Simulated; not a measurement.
# In2Au (Fm-3m): electronic heat capacity and spin susceptibility from the density of states

These are results of DFT PBE, scalar-relativistic, plane waves, PAW, not measurements.

Settings: cutoff 420 eV, Γ-centred mesh 12×12×12 on the computed 3-atom cell, Gaussian smearing of 0.10 eV; no spin polarisation.

Relaxed cell: Fm-3m, a = 6.695 Å, b = 6.695 Å, c = 6.695 Å, α = 90.00°, β = 90.00°, γ = 90.00°, 3 atoms in the primitive cell. Whether it is the stable form of this composition wasn't checked.

The density of states at the Fermi level is 1.029 states/eV in the cell of 3 atoms (1 formula unit; both spins, tetrahedra on a 18×18×18 mesh).

Problem. What Sommerfeld coefficient and Pauli susceptibility does this give?

Solution. Per formula unit N(E_F) = 1.029 states/eV. γ = (π²/3) k_B² N(E_F) N_A = 2.357 mJ/(mol K²) per state/eV, so γ = 2.4 mJ/(mol K²), a mole of formula units. χ_P = μ_B² N(E_F) N_A = 3.23×10⁻⁵ emu/mol per state/eV gives 3.3×10⁻⁵ emu/mol. This is the bare band result: a measured γ of the same phase is as a rule larger by a factor 1 + λ from phonons and spin fluctuations, the spin part of χ is larger by the Stoner factor, and a measured χ also holds orbital and core terms. N(E_F) at one energy is sensitive to the mesh where the density of states has sharp peaks.

Spin-orbit coupling is left out, which matters for the bands of heavy elements.

The PBE single point behind this (3 atoms in its input) needed 24 s of wall time on one thread (processor not recorded). The program was a development build.
